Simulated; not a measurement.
# K$_{3}$Sb: what symmetry allows forces and stress to be

```xyz
4
Lattice="0.0000 4.5210 4.5210 4.3274 0.3294 4.1915 4.6466 4.5107 0.0103" Properties=species:S:1:pos:R:3 pbc="T T T"
K     4.4870    4.7385    4.4194
K     6.7703    7.0935    6.4426
K     2.2038    2.2408    2.2534
Sb    0.0000   -0.0312   -0.0312
```

These are results of an electronic-structure code, DFT PBE, scalar-relativistic, plane waves, PAW, not measurements.

Cutoff 420 eV; k points 6×6×6 on the computed 4-atom cell (Γ-centred); Gaussian smearing, width 0.02 eV; no spin polarisation.

This distorted cell has space group C2, with 2 operations.

Task: Without a calculation: in which directions can each atom feel a force?

Result: A force must be left unchanged by every operation that keeps its atom in place, so it lies in the space that those operations leave fixed. Atoms that the group maps onto each other feel forces of one size.
```json
{"atom": "K1", "site symmetry": "2", "operations at the site": "2", "equivalent to atom": "1", "allowed force (Cartesian)": "along (0.00, 0.71, 0.71)"}
{"atom": "K2", "site symmetry": "1", "operations at the site": "1", "equivalent to atom": "2", "allowed force (Cartesian)": "any direction"}
{"atom": "K3", "site symmetry": "1", "operations at the site": "1", "equivalent to atom": "2", "allowed force (Cartesian)": "any direction"}
{"atom": "Sb4", "site symmetry": "2", "operations at the site": "2", "equivalent to atom": "4", "allowed force (Cartesian)": "along (0.00, 0.71, 0.71)"}
```

That leaves 5 independent force components of 12, tied by 1 condition that the forces sum to zero, so 4 remain. A relaxation in this cell that keeps the symmetry moves the atoms in these directions alone.

Task: And the stress tensor?

Result: It must be invariant under the point group, which leaves 4 independent components: yy = zz. Further linear relations between components hold in this frame.

Task: Do the computed values obey this?

Result: Yes. Forces (eV/Å):
```
K1   0.000 -0.016 -0.016
K2  -0.068 -0.076  0.105
K3   0.068  0.105 -0.076
Sb4  0.000 -0.012 -0.012
```

Stress (GPa, compression positive, xx yy zz yz xz xy): -0.58 -0.51 -0.51 -1.26 0.85 -0.85. The program imposes the same operations on density, forces and stress, so this confirms the analysis and is no independent test of the calculation.

The PBE single point behind this (4 atoms in its input) took 52 s on one thread (processor not recorded). Launch command: `dft run input.yaml --threads 1 --pin off --max-ram 1331MiB --backend cpu --events-out ev --progress --plain --runs-dir out`. The program was a development build.
